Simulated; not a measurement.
## RbAu (Pm-3m) under several functionals

Plane-wave DFT with scalar-relativistic PAW potentials. The same structure was relaxed (cell and atoms, symmetry kept) in separate runs at each level. No spin polarisation.

**Question.** How do the levels PBE, PBEsol, r2SCAN compare?

**Answer.**
| level | cutoff (eV) | k mesh | V (Å³/atom) | a (Å) | gap (eV) | B0 (GPa) |
| --- | --- | --- | --- | --- | --- | --- |
| PBEsol | 420 | 10×10×10 | 32.559 | 4.023 | 0.00 | – |
| r2SCAN | 500 | 10×10×10 | 34.410 | 4.098 | 0.53 | – |
| PBE | 420 | 10×10×10 | 36.918 | 4.195 | 0.41 | 12 |

The usual order of volumes, PBEsol < PBE, holds here (32.559, 36.918 Å³/atom). As a rule PBEsol, built on the gradient expansion of slowly varying densities, lies between LDA and PBE; PBE's stronger gradient term for exchange weakens bonds. r2SCAN lies 6.8 % under PBE in volume. Each gap belongs to its own cell, so it mixes the functional's effect with that of the volume; gaps are the least found on the k mesh or on a band path.

Spin-orbit coupling is left out, which matters for the bands of heavy elements.

Cost: 10 of the runs behind this (inputs of 2 atoms) took 3.8 to 19 s of wall time each (median 4.3 s), on 1 to 4 threads of Arm Neoverse V1 (where recorded). Some hosts were shared, and the program was a development build.
